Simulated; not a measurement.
**AsP under changes of volume**

One of the cells (19.561 Å³/atom); the others are scaled copies at fixed shape and fractional positions:

```
As P
1.0
     1.84263    1.06384    3.32627
    -1.84263    1.06384    3.32627
     0.00000   -2.12769    3.32627
As P
1 1
Direct
  0.77252 0.77252 0.77252
  0.22748 0.22748 0.22748
```

The cell comes from a database or a generator and needn't be the stable form of this composition.

| Quantity | Value |
| --- | --- |
| Program | unnamed code |
| Functional | PBE |
| Potentials or basis | built-in PAW |
| Cutoff | 420 eV (not typed: the program's choice for these potentials) |
| k mesh | 9 × 9 × 9 |
| Occupations | fermi-dirac, width 0.05 eV |
| Spin | no spin polarisation |

```csv
volume (Å³/atom),energy over the lowest point (meV/atom),pressure (GPa),largest force (eV/Å)
18.388,15.95,5.0,0.370
18.779,6.17,3.0,0.226
19.170,1.02,1.3,0.093
19.561,0.00,-0.4,0.031
19.952,?,?,?
20.344,8.79,-3.1,0.252
20.735,17.93,-4.3,0.352
```

Task: What does the run at 19.952 Å³/atom give?

Result: Energy over the lowest point 2.71 meV/atom; pressure -1.8 GPa; largest force 0.145 eV/Å.

Worked out: A Birch-Murnaghan fit of order 3 (a polynomial in V^(-2/3)) to the other rows has its minimum at 19.47 Å³/atom with B0 = V·E''(V) = 78 GPa and B' = 4.2 at fixed shape and positions, which overstates the stiffness. It gives 2.70 meV/atom at 19.952 Å³/atom, against the run's 2.71, and -dE/dV = -1.8 GPa, against -1.8.

Energies are extrapolated to zero smearing.

Run times: 7 timed runs behind this (PBE single point; inputs of 2 atoms) took 2.4 to 3.8 s of wall time each (median 2.6 s), on 2 threads of Arm Neoverse V1. Launch command: `dft run input.yaml --threads 2 --pin off --max-ram 5120MiB --backend cpu --events-out ev --progress --plain --runs-dir out`. The hosts were shared, so the times are rough. The program was a development build.
